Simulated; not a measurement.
# SiGe: one atom moved along a line

Theory: DFT PBEsol, scalar-relativistic, plane waves, PAW. Cutoff 420 eV, Γ-centred 12×12×6 k-points, Gaussian smearing of 0.03 eV. No spin polarisation. Energies are free energies at this smearing, counted from the undisturbed cell; pressure is positive in compression.

Reference structure (as given, not relaxed at this level; it stands at -0.2 GPa, and it needn't be the usual structure):

```xyz
4
Lattice="3.9045 0.0000 0.0000 -1.9522 3.3814 0.0000 0.0000 0.0000 6.4508" Properties=species:S:1:pos:R:3 pbc="T T T"
Si    1.9522    1.1271    5.6419
Si    0.0000    2.2542    2.4165
Ge    1.9522    1.1271    3.2279
Ge    0.0000    2.2542    0.0025
```

Atom 3 (Ge) is moved by x along the Cartesian unit vector (0.000, 0.000, 1.000); the cell and all other atoms stay fixed.

```tsv
x (Å)	ΔE (meV/cell)	force along x on the moved atoms (eV/Å)	gap on the mesh (eV)
-0.3000	448.9	2.52	0.00
-0.2000	221.4	2.00	0.12
-0.1000	61.2	1.16	0.35
0.0000	0.0	0.01	0.35
0.0500	16.6	-0.69	0.27
0.1000	70.6	-1.49	0.15
0.1500	166.7	-2.37	0.00
0.2000	309.8	-3.37	0.00
0.2500	504.8	-4.45	0.00
0.3000	758.2	-5.71	0.00
```

Where the gap reads zero the k-mesh, chosen for the insulator, is on the coarse side.

Cost: 10 of the runs behind this (PBEsol single point; inputs of 4 atoms) took 7.7 to 13 s of wall time each (median 8.8 s), on 2 threads of Intel Xeon Platinum 8259CL (Skylake/Cascade Lake). Launch command: `dft run input.yaml --threads 2 --pin off --max-ram 5120MiB --backend cpu --events-out ev --progress --plain --runs-dir out`. The hosts were shared, and the program was a development build.
